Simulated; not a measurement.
Write the native input for the program that does the following.

| Item | Value |
| --- | --- |
| Task | relaxation of cell and atoms |
| Functional | LDA |
| Potentials or basis | built-in PAW |
| Cutoff | 420 eV (not typed: the program's choice for these potentials) |
| k mesh | 5 × 5 × 3 |
| Occupations | fermi-dirac, width 0.05 eV |
| Spin | no spin polarisation |
| Hubbard terms | Zr d U = 5 eV |
| Hubbard projectors | ortho-atomic (the default) |
| Double counting | fll (the default) |

Crystal: ZrSnTe.

```xyz
6
Lattice="4.0971 0.0000 0.0000 0.0000 4.0971 0.0000 0.0000 0.0000 8.7858" Properties=species:S:1:pos:R:3 pbc="T T T"
Te    0.0000    2.0485    3.3438
Te    2.0485    0.0000    5.4421
Sn    2.0485    2.0485    0.0000
Sn    0.0000    0.0000    0.0000
Zr    0.0000    2.0485    6.4702
Zr    2.0485    0.0000    2.3156
```

The cell comes from a database or a generator and needn't be the stable form of this composition.

The input as run:

input.yaml

```yaml
crystal:
  lattice:
    - [4.09707926, 0.0, 0.0]
    - [0.0, 4.09707926, 0.0]
    - [0.0, 0.0, 8.78583658]
  atoms:
    - { symbol: Te, position: [0.0, 0.5, 0.38058654] }
    - { symbol: Te, position: [0.5, 0.0, 0.61941346] }
    - { symbol: Sn, position: [0.5, 0.5, 0.0] }
    - { symbol: Sn, position: [0.0, 0.0, 0.0] }
    - { symbol: Zr, position: [0.0, 0.5, 0.73643463] }
    - { symbol: Zr, position: [0.5, 0.0, 0.26356537] }
hamiltonian:
  xc: lda
  pseudopotentials: { kind: paw }
  hubbard: { sites: [{ species: Zr, l: d, u_eff: 5.0 }] }
kpoints:
  mp_grid: { grid: [5, 5, 3] }
scf:
  occupations: { method: fermi_dirac, width: 0.05 }
output:
  forces: true
  stress: true
  eigenvalues: true
relax:
  f_tol: 0.01
  max_steps: 40
  cell: { stress_tol: 0.05 }
```

Potentials or basis: built-in PAW.

Command:

```sh
$ dft run input.yaml --threads 2 --pin off --max-ram 5632MiB --backend cpu --events-out ev --progress --plain --runs-dir out
```

It gave:

```
Relaxed volume                         : 24.17 Å³/atom
Relaxed cell                           : a = 4.082 Å, b = 4.082 Å, c = 8.705 Å, α = 90.00°, β = 90.00°, γ = 90.00°
Space group after relaxing (to 0.05 Å) : P4/nmm (No. 129)
Energy gained by relaxing              : 2.5 meV/atom
Ionic steps                            : 5
Pressure after relaxing                : 0.0 GPa
Largest force after relaxing           : 0.006 eV/Å
Band gap on the k mesh                 : 0.29 eV, indirect (least direct gap 0.46 eV)
```

Caveat: odd divisions of the mesh miss points on the zone boundary, where band edges often lie, so the gap on the mesh can be too wide; the plane-wave basis is chosen anew once the cell has moved, so the energies of steps on either side of that aren't comparable; spin-orbit coupling is left out, which moves the levels of the heavy elements; the PAW data sets come from PBE, with cores solved anew for the run's functional, which leaves a small shift of forces and pressure; the U is typed as a test and isn't derived for this compound.

Wall time 23 s on 2 threads of Arm Neoverse V2, on a shared host, peak memory 0.54 GiB.
